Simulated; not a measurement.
**CrSBr under changes of volume**

One of the cells (23.554 Å³/atom); the others are scaled copies at fixed shape and fractional positions:

```
Br Cr S
1.0
     3.54046    0.00000    0.00000
     0.00000    4.75547    0.00000
     0.00000    0.00000    8.39404
Br Cr S
2 2 2
Direct
  0.50000 0.50000 0.33404
  0.00000 0.00000 0.66596
  0.00000 0.50000 0.12126
  0.50000 0.00000 0.87874
  0.00000 0.00000 0.07050
  0.50000 0.50000 0.92950
```

The cell is a database's computed one.

| Quantity | Value |
| --- | --- |
| Program | unnamed code |
| Functional | r2SCAN |
| Potentials or basis | built-in PAW |
| Cutoff | 500 eV (not typed: the program's choice for these potentials) |
| k mesh | 8 × 6 × 3 |
| Occupations | fermi-dirac, width 0.05 eV |
| Spin | collinear spin, ferromagnetic start |
| Starting moments | [0.0, 0.0, 3.0, 3.0, 0.0, 0.0] μB |

| volume (Å³/atom) | energy over the lowest point (meV/atom) | pressure (GPa) | gap on the mesh (eV) | largest force (eV/Å) |
| --- | --- | --- | --- | --- |
| 22.141 | 20.08 | 4.9 | 1.06 | 0.563 |
| 22.612 | 8.51 | 3.0 | 1.04 | 0.358 |
| 23.083 | ? | ? | ? | ? |
| 23.554 | 0.00 | 0.0 | 1.01 | 0.007 |
| 24.026 | 2.07 | -1.3 | 0.99 | 0.169 |
| 24.497 | 7.79 | -2.5 | 0.97 | 0.318 |
| 24.968 | 16.77 | -3.6 | 0.95 | 0.456 |

What does the run at 23.083 Å³/atom give?

Energy over the lowest point 1.99 meV/atom; pressure 1.4 GPa; gap on the mesh 1.03 eV; largest force 0.168 eV/Å.

Worked out: A Birch-Murnaghan fit of order 3 (a polynomial in V^(-2/3)) to the other rows has its minimum at 23.54 Å³/atom with B0 = V·E''(V) = 69 GPa and B' = 4.4 at fixed shape and positions, which overstates the stiffness. It gives 1.99 meV/atom at 23.083 Å³/atom, against the run's 1.99, and -dE/dV = 1.4 GPa, against 1.4. A straight line through the other rows of the gap, of slope -0.898 eV per unit of ln V, gives 1.02 eV, against the run's 1.03.

Energies are extrapolated to zero smearing.

Caveats: the magnetic or orbital state may not be the lowest; odd divisions of the mesh miss points on the zone boundary, where band edges often lie, so the gap on the mesh can be too wide; only a ferromagnetic start was run, and an antiferromagnetic order may lie lower in energy; the PAW data sets come from PBE, with cores solved anew for the run's functional, which leaves a small shift of forces and pressure.

A mesh can miss the band edges. Spin-orbit coupling on Br is left out.

Time and hardware: 7 timed runs behind this (r2SCAN single point; inputs of 6 atoms) took 63 to 82 s of wall time each (median 67 s), on one thread of Intel Xeon at 2.3 GHz. Launch command: `dft run input.yaml --threads 1 --pin off --max-ram 3584MiB --backend cpu --events-out ev --progress --plain --runs-dir out`. The hosts were shared, so the times are rough. The program was a development build.
